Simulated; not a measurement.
Something may be wrong with this calculation of CaP2Ru2.

The input input.yaml:

```yaml
crystal:
  lattices:
    - [-2.0232976856, 2.0232976856, 4.9636705479]
    - [2.0232976856, -2.0232976856, 4.9636705479]
    - [2.0232976856, 2.0232976856, -4.9636705479]
  atoms:
    - { symbol: Ru, position: [0.25, 0.75, 0.5] }
    - { symbol: Ru, position: [0.75, 0.25, 0.5] }
    - { symbol: Ca, position: [0.0, 0.0, 0.0] }
    - { symbol: P, position: [0.3642886, 0.3642886, 0.0] }
    - { symbol: P, position: [0.6357114, 0.6357114, 0.0] }
hamiltonian:
  xc: pbe
  pseudopotentials: { kind: paw }
kpoints:
  mp_grid: { grid: [9, 9, 9] }
scf:
  occupations: { method: fermi_dirac, width: 0.05 }
  max_iter: 75
output:
  forces: true
  stress: true
  eigenvalues: true
```

Potentials or basis: built-in PAW.

Command:

```sh
$ dft run input.yaml --threads 2 --pin off --max-ram 5632MiB --backend cpu --events-out ev --progress --plain --runs-dir out
```

Output:

```text
Error: YAML parse error: error: line 2 column 3: unknown field `lattices`, expected one of checkpoint, saddle_side, structure_sha256, lattice, periodic, space_group, setting, atoms, reduce_to_primitive, conventional_axes, supercell, defects, symmetry, host
 --> <input>:2:3
  |
1 | crystal:
2 |   lattices:
  |   ^ unknown field `lattices`, expected one of checkpoint, saddle_side, structure_sha256, lattice, periodic, space_group, setting, atoms, reduce_to_primitive, conventional_axes, supercell, defects, symmetry, host
3 |     - [-2.0232976856, 2.0232976856, 4.9636705479]
4 |     - [2.0232976856, -2.0232976856, 4.9636705479]
  |
```

Problem. What happened, and what is wrong with the input?

Solution. The input was rejected before any iteration. The input holds a flaw that was put in on purpose: a misspelt key (crystal.lattice = lattices).

The PBE single point behind this (5 atoms in its input) lasted 0.03 s of wall time on 2 threads of Arm Neoverse V1. The machine was shared, and the program was a development build.
